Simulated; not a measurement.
**HgO2: convergence and cost**

This session on HgO2 sets out to sweep the k-point mesh, then sweep the k-point mesh shifted by half a step.

Computed with an electronic-structure code (DFT PBE, scalar-relativistic, plane waves, PAW, unless a step's input says otherwise).

## 1. The structure to begin with

It takes space group C2/m (No. 12, monoclinic). The conventional cell has a = 4.470 Å, b = 5.459 Å, c = 3.519 Å, α = 90.00°, β = 108.45°, γ = 90.00°. Hg (site symmetry 2/m) is surrounded by 2 O at 2.04 Å. O (site symmetry m) has 2 O at 1.49 to 2.05 Å and 1 Hg at 2.04 Å as nearest neighbours.

Coordinates:

```
CELL_PARAMETERS angstrom
2.23510 -2.72960 0.00000
2.23510 2.72960 0.00000
-1.11375 0.00000 3.33831
ATOMIC_POSITIONS crystal
Hg 0.00000 0.00000 0.00000
O 0.47600 0.47600 0.28000
O 0.52400 0.52400 0.72000
```

Source of the structure: the Crystallography Open Database. It is taken as it stands there.

## 2. The base run, which the others are set against

The input, input.yaml:

```yaml
crystal:
  lattice:
    - [2.2351, -2.7296, 0.0]
    - [2.2351, 2.7296, 0.0]
    - [-1.11375, 0.0, 3.33831]
  atoms:
    - { symbol: Hg, position: [0.0, 0.0, 0.0] }
    - { symbol: O, position: [0.476, 0.476, 0.28] }
    - { symbol: O, position: [0.524, 0.524, 0.72] }
basis:
  ecutwfc: 420
kpoints:
  mp_grid: { grid: [10, 10, 10] }
hamiltonian:
  xc: pbe
scf:
  occupations: { method: gaussian, width: 0.02 }
output:
  forces: true
  stress: true
  eigenvalues: true
  populations: true
```

Its results, from an earlier run: -4980.8584 eV/atom at zero smearing, pressure 10.63 GPa, largest force 1.531 eV/Å, gap on the mesh 0.27 eV, in 6 SCF cycles and 4.9 s.

## 3. K-point mesh: 1×1×1

Changes to input.yaml since step 2:

```diff
@@ -12,3 +12,3 @@
 kpoints:
-  mp_grid: { grid: [10, 10, 10] }
+  mp_grid: { grid: [1, 1, 1] }
 hamiltonian:
@@ -21,2 +21 @@
   eigenvalues: true
-  populations: true
```

Standard output (excerpt; [...] marks lines left out):

```text
Warning: RAYON_NUM_THREADS=2 ignored (pool sized by the plan → 2); use --threads N
[...]
Pseudopotentials: kind: paw
Pseudopotential: Hg, paw, valence charge 20, recommended cutoff 420 eV (normal), Hg.paw
Pseudopotential: O, paw, valence charge 6, recommended cutoff 420 eV (normal), O.paw
Functional definition: PBE
[...]
Crystal: 3 atoms, lattice volume = 40.734 Å³
Basis set: ecut = 420 eV, 785 PW (Γ), exchange–correlation on 48×48×48 points (8 copies of the dense FFT grid, shifted against one another)
Bands: 20, of which v1, the nominal top of the filled ones, is band 16 counted from 1 (15 counted from 0)
Symmetry: 4 space group operations
Space group: C2/m (ITA 12), of the structure as read, at distance tolerance 3.4e-5 Å
k-points: 1
[...]
SCF iter   1: F=—  HF=-14945.692226 eV  |F-HF|=—  |Δ(HF+E_count)|=         —  Δρ=6.21e-2  dr2=5.75e-1  ethr=1.77e-3  ⟨swp⟩=6.0  Hψ=90  notcnv=0
[...]
SCF iter   7: F=-14945.528011 eV  HF=-14945.528011 eV  |F-HF|=9.82e-8  |Δ(HF+E_count)|=   3.30e-6  Δρ=2.13e-5  dr2=8.93e-8  ethr=3.13e-10  ⟨swp⟩=3.0  Hψ=85  notcnv=0
[...]
SCF converged after 7 iterations
Free energy (F): -14945.528011 eV
[...]
E sigma→0 (E₀):  -14945.528011 eV
Fermi energy:    11.094196 eV
[...]
--- Forces (eV/Å), atoms counted from 1 ---
  atom   1  Hg     0.00000000     0.00000000     0.00000000
  atom   2  O      0.77804442     0.00000000     0.36894460
  atom   3  O     -0.77804442    -0.00000000    -0.36894460
[...]
--- Stress (GPa, compression-positive) ---
       25.886811       0.000000      17.361944
        0.000000      10.963695      -0.000000
       17.361953      -0.000000     -48.120855
  P = ⅓ Tr σ = -3.7568 GPa (-37.568 kbar)
--- Band table (eV) ---
  k-point 0: bands = ["-104.8155", "-53.4960", "-53.0693", "-53.0117", "-11.8685", "-4.5101", "0.8204", "2.7396", "3.0377", "3.7230", "4.1086", "4.4130", "4.7802", "6.0139", "7.6077", "10.5878", "11.6006", "15.8690", "20.3286", "20.5247"]
```

Run time: 0.28 s. Hardware: 2 threads of an Arm CPU, shared host; peak memory 0.26 GiB.

Result: -4981.8427 eV/atom at zero smearing, pressure -3.76 GPa, largest force 0.861 eV/Å and a gap of 1.01 eV on the mesh.

## 4. K-point mesh set to 2×2×2

Changes to input.yaml since step 3:

```diff
@@ -12,3 +12,3 @@
 kpoints:
-  mp_grid: { grid: [1, 1, 1] }
+  mp_grid: { grid: [2, 2, 2] }
 hamiltonian:
```

Standard output (excerpt; [...] marks lines left out):

```text
[...]
SCF converged after 6 iterations
Free energy (F): -14942.215640 eV
[...]
E sigma→0 (E₀):  -14942.215640 eV
Fermi energy:    11.232969 eV
[...]
--- Forces (eV/Å), atoms counted from 1 ---
  atom   1  Hg     0.00000000     0.00000000     0.00000000
  atom   2  O     -0.68190267     0.00000000     2.69742313
  atom   3  O      0.68190267    -0.00000000    -2.69742313
[...]
--- Stress (GPa, compression-positive) ---
       10.837075      -0.000000     -11.445307
       -0.000000       5.186297       0.000000
      -11.445295       0.000000      20.488997
  P = ⅓ Tr σ = 12.1708 GPa (121.708 kbar)
--- Band table (eV; the first three rows and the last of 6) ---
  k-point 0: bands = ["-103.9248", "-52.5645", "-52.3862", "-52.2469", "-11.6005", "-4.0240", "1.2501", "3.2802", "3.6030", "4.1570", "4.5407", "4.8596", "5.0952", "6.1195", "7.8980", "10.7801", "12.1706", "16.2474", "20.3420", "20.6081"]
[...]
```

It took 0.32 s on 2 threads of an Arm CPU, shared host; peak memory 0.26 GiB.

This run gives -4980.7385 eV/atom at zero smearing, pressure 12.17 GPa, largest force 2.782 eV/Å and a gap of 0.91 eV on the mesh.

## 5. K-point mesh: 4×4×4

Changes to input.yaml since step 4:

```diff
@@ -12,3 +12,3 @@
 kpoints:
-  mp_grid: { grid: [2, 2, 2] }
+  mp_grid: { grid: [4, 4, 4] }
 hamiltonian:
```

Standard output (excerpt; [...] marks lines left out):

```text
Warning: RAYON_NUM_THREADS=2 ignored (pool sized by the plan → 2); use --threads N
[...]
[... 4 set-up lines as earlier in the session ...]
[...]
Crystal: 3 atoms, lattice volume = 40.734 Å³
Basis set: ecut = 420 eV, 785 PW (Γ), exchange–correlation on 48×48×48 points (8 copies of the dense FFT grid, shifted against one another)
Bands: 20, of which v1, the nominal top of the filled ones, is band 16 counted from 1 (15 counted from 0)
[... 2 set-up lines as earlier in the session ...]
k-points: 24 of 64
[...]
SCF iter   1: F=—  HF=-14942.559931 eV  |F-HF|=—  |Δ(HF+E_count)|=         —  Δρ=3.89e-3  dr2=2.40e-3  ethr=1.77e-3  ⟨swp⟩=5.9  Hψ=2147  notcnv=0
[...]
SCF iter   6: F=-14942.562399 eV  HF=-14942.562399 eV  |F-HF|=3.11e-9  |Δ(HF+E_count)|=   3.47e-7  Δρ=5.90e-6  dr2=6.55e-9  ethr=3.13e-10  ⟨swp⟩=5.0  Hψ=1971  notcnv=0
[...]
SCF converged after 6 iterations
Free energy (F): -14942.562399 eV
[...]
E sigma→0 (E₀):  -14942.562399 eV
Fermi energy:    10.977648 eV
[...]
--- Forces (eV/Å), atoms counted from 1 ---
  atom   1  Hg     0.00000000     0.00000000     0.00000000
  atom   2  O     -0.79279379     0.00000000     1.51216798
  atom   3  O      0.79279379    -0.00000000    -1.51216798
[...]
--- Stress (GPa, compression-positive) ---
        9.700335      -0.000000      -5.900943
       -0.000000       2.747933       0.000000
       -5.900940       0.000000      19.576114
  P = ⅓ Tr σ = 10.6748 GPa (106.748 kbar)
--- Band table (eV; the first three rows and the last of 24) ---
  k-point 0: bands = ["-103.9617", "-52.5923", "-52.4276", "-52.2762", "-11.6097", "-4.0798", "1.2087", "3.2580", "3.5778", "4.1417", "4.5269", "4.8373", "5.0793", "6.0827", "7.8577", "10.7280", "12.1387", "16.2062", "20.3361", "20.6056"]
[...]
```

Run time: 0.55 s. Hardware: 2 threads of an Arm CPU, shared host; peak memory 0.28 GiB.

This run gives -4980.8541 eV/atom at zero smearing, pressure 10.67 GPa, largest force 1.707 eV/Å and a gap of 0.50 eV on the mesh.

## 6. K-point mesh: 6×6×6

Changes to input.yaml since step 5:

```diff
@@ -12,3 +12,3 @@
 kpoints:
-  mp_grid: { grid: [4, 4, 4] }
+  mp_grid: { grid: [6, 6, 6] }
 hamiltonian:
```

Standard output (excerpt; [...] marks lines left out):

```text
Warning: RAYON_NUM_THREADS=2 ignored (pool sized by the plan → 2); use --threads N
[...]
[... 4 set-up lines as earlier in the session ...]
[...]
Crystal: 3 atoms, lattice volume = 40.734 Å³
Basis set: ecut = 420 eV, 785 PW (Γ), exchange–correlation on 48×48×48 points (8 copies of the dense FFT grid, shifted against one another)
Bands: 20, of which v1, the nominal top of the filled ones, is band 16 counted from 1 (15 counted from 0)
[... 2 set-up lines as earlier in the session ...]
k-points: 68 of 216
[...]
SCF iter   1: F=—  HF=-14942.571638 eV  |F-HF|=—  |Δ(HF+E_count)|=         —  Δρ=3.91e-3  dr2=2.48e-3  ethr=1.77e-3  ⟨swp⟩=5.9  Hψ=6051  notcnv=0
[...]
SCF iter   6: F=-14942.574061 eV  HF=-14942.574061 eV  |F-HF|=3.17e-9  |Δ(HF+E_count)|=   3.84e-7  Δρ=6.69e-6  dr2=8.64e-9  ethr=3.13e-10  ⟨swp⟩=5.0  Hψ=5584  notcnv=0
[...]
SCF converged after 6 iterations
Free energy (F): -14942.574061 eV
[...]
E sigma→0 (E₀):  -14942.574061 eV
Fermi energy:    10.911833 eV
[...]
--- Forces (eV/Å), atoms counted from 1 ---
  atom   1  Hg     0.00000000     0.00000000     0.00000000
  atom   2  O     -0.74496964     0.00000000     1.36093783
  atom   3  O      0.74496964    -0.00000000    -1.36093783
[...]
--- Stress (GPa, compression-positive) ---
        9.600009      -0.000000      -5.790968
       -0.000000       2.733924       0.000000
       -5.790966       0.000000      19.575365
  P = ⅓ Tr σ = 10.6364 GPa (106.364 kbar)
--- Band table (eV; the first three rows and the last of 68) ---
  k-point 0: bands = ["-103.9606", "-52.5911", "-52.4266", "-52.2758", "-11.6074", "-4.0809", "1.2087", "3.2583", "3.5783", "4.1418", "4.5269", "4.8380", "5.0796", "6.0830", "7.8560", "10.7276", "12.1389", "16.2063", "20.3365", "20.6056"]
[...]
```

Wall time 1.1 s (2 threads of an Arm CPU, shared host); peak memory 0.32 GiB.

Result: -4980.8580 eV/atom at zero smearing, pressure 10.64 GPa, largest force 1.551 eV/Å and a gap of 0.37 eV on the mesh.

## 7. K-point mesh: 8×8×8

Changes to input.yaml since step 6:

```diff
@@ -12,3 +12,3 @@
 kpoints:
-  mp_grid: { grid: [6, 6, 6] }
+  mp_grid: { grid: [8, 8, 8] }
 hamiltonian:
```

Standard output (excerpt; [...] marks lines left out):

```text
Warning: RAYON_NUM_THREADS=2 ignored (pool sized by the plan → 2); use --threads N
[...]
[... 4 set-up lines as earlier in the session ...]
[...]
Crystal: 3 atoms, lattice volume = 40.734 Å³
Basis set: ecut = 420 eV, 785 PW (Γ), exchange–correlation on 48×48×48 points (8 copies of the dense FFT grid, shifted against one another)
Bands: 20, of which v1, the nominal top of the filled ones, is band 16 counted from 1 (15 counted from 0)
[... 2 set-up lines as earlier in the session ...]
k-points: 150 of 512
[...]
SCF iter   1: F=—  HF=-14942.572738 eV  |F-HF|=—  |Δ(HF+E_count)|=         —  Δρ=3.93e-3  dr2=2.48e-3  ethr=1.77e-3  ⟨swp⟩=5.9  Hψ=13357  notcnv=0
[...]
SCF iter   6: F=-14942.575165 eV  HF=-14942.575165 eV  |F-HF|=6.99e-9  |Δ(HF+E_count)|=   3.13e-7  Δρ=7.77e-6  dr2=9.65e-9  ethr=3.13e-10  ⟨swp⟩=5.0  Hψ=12051  notcnv=0
[...]
SCF converged after 6 iterations
Free energy (F): -14942.575165 eV
[...]
E sigma→0 (E₀):  -14942.575165 eV
Fermi energy:    10.867221 eV
[...]
--- Forces (eV/Å), atoms counted from 1 ---
  atom   1  Hg     0.00000000     0.00000000     0.00000000
  atom   2  O     -0.74012737     0.00000000     1.34284766
  atom   3  O      0.74012737    -0.00000000    -1.34284766
[...]
--- Stress (GPa, compression-positive) ---
        9.588284      -0.000000      -5.773009
       -0.000000       2.736942       0.000000
       -5.773007       0.000000      19.568772
  P = ⅓ Tr σ = 10.6313 GPa (106.313 kbar)
--- Band table (eV; the first three rows and the last of 150) ---
  k-point 0: bands = ["-103.9605", "-52.5911", "-52.4265", "-52.2757", "-11.6075", "-4.0814", "1.2084", "3.2582", "3.5784", "4.1418", "4.5270", "4.8380", "5.0792", "6.0827", "7.8556", "10.7272", "12.1387", "16.2059", "20.3366", "20.6056"]
[...]
```

It took 2.2 s on 2 threads of an Arm CPU, shared host; peak memory 0.37 GiB.

Read-out: -4980.8584 eV/atom at zero smearing, pressure 10.63 GPa, largest force 1.533 eV/Å and a gap of 0.28 eV on the mesh.

## 8. K-point mesh set to 12×12×12

Changes to input.yaml since step 7:

```diff
@@ -12,3 +12,3 @@
 kpoints:
-  mp_grid: { grid: [8, 8, 8] }
+  mp_grid: { grid: [12, 12, 12] }
 hamiltonian:
```

Standard output (excerpt; [...] marks lines left out):

```text
[...]
SCF converged after 6 iterations
Free energy (F): -14942.575297 eV
[...]
E sigma→0 (E₀):  -14942.575297 eV
Fermi energy:    10.853737 eV
[...]
--- Forces (eV/Å), atoms counted from 1 ---
  atom   1  Hg     0.00000000     0.00000000     0.00000000
  atom   2  O     -0.73957245     0.00000000     1.34015111
  atom   3  O      0.73957245    -0.00000000    -1.34015111
[...]
--- Stress (GPa, compression-positive) ---
        9.586169      -0.000000      -5.769918
       -0.000000       2.736174       0.000000
       -5.769916       0.000000      19.567376
  P = ⅓ Tr σ = 10.6299 GPa (106.299 kbar)
--- Band table (eV; the first three rows and the last of 476) ---
  k-point 0: bands = ["-103.9605", "-52.5910", "-52.4265", "-52.2757", "-11.6075", "-4.0815", "1.2084", "3.2582", "3.5784", "4.1419", "4.5270", "4.8380", "5.0792", "6.0827", "7.8555", "10.7271", "12.1386", "16.2058", "20.3366", "20.6056"]
[...]
```

Wall time 7 s (2 threads of an Arm CPU, shared host); peak memory 0.54 GiB.

Result: -4980.8584 eV/atom at zero smearing, pressure 10.63 GPa, largest force 1.531 eV/Å and a gap of 0.26 eV on the mesh.

[end of part 1 of 2]
